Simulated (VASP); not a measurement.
## Ba2CoWO6: single point with PBE

Crystal: Ba2CoWO6.

```
Ba Co O W
1.0
     0.00000    4.09932    4.09932
     4.09932    0.00000    4.09932
     4.09932    4.09932    0.00000
Ba Co O W
2 1 6 1
Direct
  0.25000 0.25000 0.25000
  0.75000 0.75000 0.75000
  0.00000 0.00000 0.00000
  0.73800 0.26200 0.26200
  0.26200 0.73800 0.26200
  0.26200 0.73800 0.73800
  0.73800 0.26200 0.73800
  0.26200 0.26200 0.73800
  0.73800 0.73800 0.26200
  0.50000 0.50000 0.50000
```

* Program: VASP 6.6.1
* Task: single point
* Functional: PBE
* Potentials or basis: VASP PAW PBE potentials, release 64 (Ba_sv, Co, O, W_sv)
* Cutoff: 520 eV
* k mesh: 4 × 4 × 4
* Occupations: fermi-dirac, width 0.1 eV
* Spin: no spin polarisation
* Dipole correction: no
* Further INCAR settings: ALGO = Normal; EDIFF = 1e-07; NBANDS = 50

```json
{
 "Pressure": "-3.3 GPa",
 "Largest force": "0.497 eV/Å",
 "Band gap on the k mesh": "none (metal or under the smearing width)"
}
```

Forces in eV/Å, atoms in the order of the input:
```
Ba   0.000  0.000  0.000
Ba   0.000  0.000  0.000
Co   0.000  0.000  0.000
O   -0.497  0.000  0.000
O    0.000 -0.497  0.000
O    0.497  0.000  0.000
O    0.000  0.497  0.000
O    0.000  0.000 -0.497
O    0.000  0.000  0.497
W    0.000  0.000  0.000
```

Levels at points of the mesh, in eV from the Fermi level:
```tsv
k point	band 35	band 36	band 37	band 38	band 39	band 40	band 41	band 42	band 43	band 44
(0.00, 0.00, 0.00)	-1.90	-1.90	-1.27	-1.27	-1.27	-0.27	-0.27	1.73	1.73	1.73
(0.50, 0.00, 0.00)	-2.48	-2.26	-0.76	-0.71	-0.71	0.55	0.55	1.53	1.61	1.61
(0.50, 0.50, 0.00)	-2.74	-1.98	-1.22	-0.51	-0.51	-0.27	-0.05	1.43	2.08	2.08
```

Run time: 87 s on 1 thread of Intel(R) Xeon(R) Platinum 8488C (Sapphire Rapids) (shared host), peak memory 0.34 GiB.

Caveat: an odd number of electrons without spin polarisation forces a metal; a magnetic or distorted state may lie lower; the run has no spin polarisation; semilocal functionals often make such compounds metallic where correlation or magnetic order opens a gap, which also shifts bond lengths. With open d or f shells a metallic result of PBE can be an artefact of self-interaction; +U or a hybrid may open a gap.
